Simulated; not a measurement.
The cell is MgB4 (Pnma) from a database of computed structures; cell and atoms were relaxed with r2SCAN. It is orthorhombic, Pnma (No. 62); a = 5.483 Å, b = 4.380 Å, c = 7.399 Å in the conventional setting, 8.88 Å³ an atom. Mg has 15 B at 2.36–3.12 Å; B has 4 B at 1.70–1.81 Å and 5 Mg at 2.36–2.98 Å; B has 6 B at 1.75–1.82 Å and 4 Mg at 2.75–3.12 Å; B has 5 B at 1.68–1.82 Å and 3 Mg at 2.41–2.68 Å.

3 runs of a PAW code on this cell differ in the functional (and in the settings that go with it). Levels are in eV from each run's valence top; v1 is the last filled band, c1 the first empty one.

Run A, mean stress -1.0 GPa (compression positive):
```tsv
point	v4	v3	v2	v1	c1	c2
Γ	-3.37	-2.73	-2.20	0.00	1.14	1.31
X	-2.73	-2.73	-2.14	-2.14	0.87	0.87
S	-2.36	-2.36	-2.36	-2.36	1.90	1.90
Y	-2.53	-2.53	-2.15	-2.15	2.09	2.09
Z	-2.06	-2.06	-1.06	-1.06	0.89	0.89
U	-3.13	-3.13	-2.24	-2.24	0.73	0.73
```

Run B, mean stress 0.0 GPa (compression positive):
```tsv
point	v4	v3	v2	v1	c1	c2
Γ	-3.08	-2.52	-2.07	0.00	0.90	1.05
X	-2.57	-2.57	-1.95	-1.95	0.66	0.66
S	-2.13	-2.13	-2.13	-2.13	1.62	1.62
Y	-2.24	-2.24	-1.88	-1.88	1.87	1.87
Z	-1.90	-1.90	-1.00	-1.00	0.65	0.65
U	-2.94	-2.94	-2.08	-2.08	0.50	0.50
```

Run C, mean stress -1.1 GPa (compression positive):
```tsv
point	v4	v3	v2	v1	c1	c2
Γ	-3.47	-2.82	-2.28	0.00	1.72	1.92
X	-2.81	-2.81	-2.22	-2.22	1.47	1.47
S	-2.45	-2.45	-2.45	-2.45	2.52	2.52
Y	-2.63	-2.63	-2.24	-2.24	2.72	2.72
Z	-2.13	-2.13	-1.10	-1.10	1.50	1.50
U	-3.22	-3.22	-2.32	-2.32	1.33	1.33
```

Question: Match the runs to r2SCAN, HSE06, PBE0.

Answer: A is HSE06, B is r2SCAN, C is PBE0. In order of the gap: r2SCAN 0.44, HSE06 0.67, PBE0 1.26 eV. The stress vanishes for r2SCAN, which relaxed the cell.

No spin polarisation and no zero-point or thermal motion.

The program warns that its thresholds are loose for a hybrid's stress.

The meshes of the hybrids are coarse, so their gaps aren't converged to the digits shown.

Wall time of the runs with 20 atoms in the input: r2SCAN single point, 15 s; PBE band structure, 16 s; PBE relaxation, 20 s; r2SCAN relaxation, 25 s; HSE06 single point, 85 s; PBE0 single point, 97 s. They ran on one NVIDIA H100 GPU, with 2 threads of AMD EPYC 7R13 (Zen 3). The times give a sense of scale, and aren't a controlled comparison. The hosts were shared, so the times are rough. The program was a development build.
